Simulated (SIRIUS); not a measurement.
A run of SIRIUS 7.10.0:

sirius.json

```json
{
  "control": {
    "processing_unit": "cpu",
    "verbosity": 2,
    "num_bands_to_print": 31,
    "print_forces": true,
    "print_stress": true
  },
  "parameters": {
    "electronic_structure_method": "pseudopotential",
    "xc_functionals": ["XC_GGA_X_PBE", "XC_GGA_C_PBE"],
    "gk_cutoff": 9.2,
    "pw_cutoff": 18.4,
    "ngridk": [7, 7, 5],
    "shiftk": [0, 0, 0],
    "smearing": "fermi_dirac",
    "smearing_width": 0.0018374661,
    "num_bands": 31,
    "num_mag_dims": 0,
    "num_dft_iter": 100,
    "energy_tol": 1e-08,
    "density_tol": 1e-06
  },
  "iterative_solver": {
    "type": "davidson",
    "min_tolerance": 1e-09,
    "tolerance_scale": [0.1, 0.25]
  },
  "mixer": {
    "type": "anderson",
    "beta": 0.7,
    "max_history": 8
  },
  "settings": {
    "tol_ne": 1e-10,
    "pseudo_grid_cutoff": 6.5
  },
  "unit_cell": {
    "lattice_vectors": [
      [3.125837556718, -4.425007259863, 0.0],
      [3.125837556718, 4.425007259863, 0.0],
      [0.0, 0.0, 7.865839484843]
    ],
    "atom_coordinate_units": "lattice",
    "atom_types": ["Ta", "Ru"],
    "atom_files": {
      "Ru": "Ru.json",
      "Ta": "Ta.json"
    },
    "atoms": {
      "Ta": [
        [0.5, 0.5, 0.5]
      ],
      "Ru": [
        [0.0, 0.0, 0.0]
      ]
    }
  }
}
```

Potentials or basis: in-house norm-conserving set, PBE (scalar relativistic).

The run is started by

```bash
$ upf_to_json Ru.upf
$ upf_to_json Ta.upf
$ OMP_NUM_THREADS=1 sirius.scf --input=sirius.json --output=out.json --task=0
```

Hardware: 1 thread of Arm Neoverse V2 (shared host).

**Question.** Estimate the wall time of this run.

**Answer.** Wall time 100 s on 1 thread of Arm Neoverse V2, with other jobs on the host, peak memory 0.55 GiB. Counts: scf iterations 13, k points 48, plane waves 2823, bands 31.
